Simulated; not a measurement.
## CrAgO2: the effect of functional

CrAgO2:

```xyz
4
Lattice="1.5121 0.8730 6.2512 -1.5121 0.8730 6.2512 0.0000 -1.7461 6.2512" Properties=species:S:1:pos:R:3 pbc="T T T"
Ag    0.0000    0.0000    0.0000
Cr    0.0000    0.0000    9.3768
O     0.0000    0.0000   16.6551
O     0.0000    0.0000    2.0985
```

The cell isn't the ideal one: volume scaled by 1.04.

Alike in all runs:

```yaml
Program: an electronic-structure code
Task: single point
Potentials_or_basis: all-electron LAPW, scalar-relativistic
Basis_error_allowed: 0.002 eV/atom
k_mesh: 10 × 10 × 10
Occupations: fermi-dirac, width 0.05 eV
Spin: collinear spin, ferromagnetic start
Starting_moments: "[0.0, 3.0, 0.0, 0.0] μB"
```

```tsv
functional	cutoff	gap on the mesh (eV)	pressure (GPa)	largest force (eV/Å)
LDA	362 eV (chosen from the basis error)	?	?	?
PBEsol	363 eV (chosen from the basis error)	0.50	-9.3	0.81
r2SCAN	363 eV (chosen from the basis error)	1.45	-6.3	0.72
```

Task: What does the run with functional LDA give?

Result: gap on the mesh 0.34 eV; pressure -15.1 GPa; largest force 0.90 eV/Å.

Caveats: a cell with one magnetic atom can't hold antiferromagnetic order, which such compounds often take.

A k mesh can miss the band edges.

Wall time of the runs with 4 atoms in the input: LDA single point, 55 s; PBEsol single point, 61 s; r2SCAN single point, 79 s. They ran on 4 threads of Intel Xeon at 2.7 GHz. The times give a sense of scale, and aren't a controlled comparison. The hosts were shared, so the times are rough. The program was a development build.
